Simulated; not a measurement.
TaO$_{2}$: how the plane-wave cutoff moves the results

All numbers below come from DFT PBEsol, scalar-relativistic, plane waves, PAW.

```
Ta O
1.0
     5.02156   -0.00663    0.02196
    -0.00663    4.94930   -0.03470
     0.01261   -0.01993    2.89426
Ta O
2 4
Direct
  0.98661 0.00911 0.50205
  0.50455 0.48546 0.03219
  0.72038 0.29926 0.51383
  0.28375 0.69463 0.49590
  0.21364 0.21358 0.97265
  0.77763 0.76073 0.03442
```

- Γ-centred k-mesh: 6×6×10
- occupation rule: Gaussian smearing, 0.1 eV
- spin treatment: unpolarised
- valence charge of the PAW sets: Ta 13, O 6

The atoms stay fixed while the plane-wave cutoff is varied. ΔE is the energy extrapolated to zero smearing, less that of the reference run (600 eV). The cell was strained and its atoms displaced at random, so that forces don't vanish. Spin–orbit coupling is left out. Pressure is positive in compression and holds a correction for the finite cutoff (Pulay stress).

Times are rough; the reference took 34 s on 1 thread of Oxide Virtual Turin-like Processor (Zen 5), on a shared host, peak memory 0.75 GiB.

| cutoff (eV) | ΔE (meV/atom) | P (GPa) | largest change of a force component (eV/Å) | plane waves at Γ | wall time (s) |
| --- | --- | --- | --- | --- | --- |
| 200 | 4526 | 0.22 | 0.914 | 475 | 17 |
| 250 | 1241 | -6.79 | 0.106 | 659 | 19 |
| 300 | 314 | -4.74 | 0.061 | 833 | 21 |
| 350 | 64.4 | -4.57 | 0.007 | 1087 | 29 |
| 420 | 4.37 | -4.54 | 0.001 | 1417 | 33 |
| 600 | 0.00 | -4.53 | 0.000 | 2379 | 34 |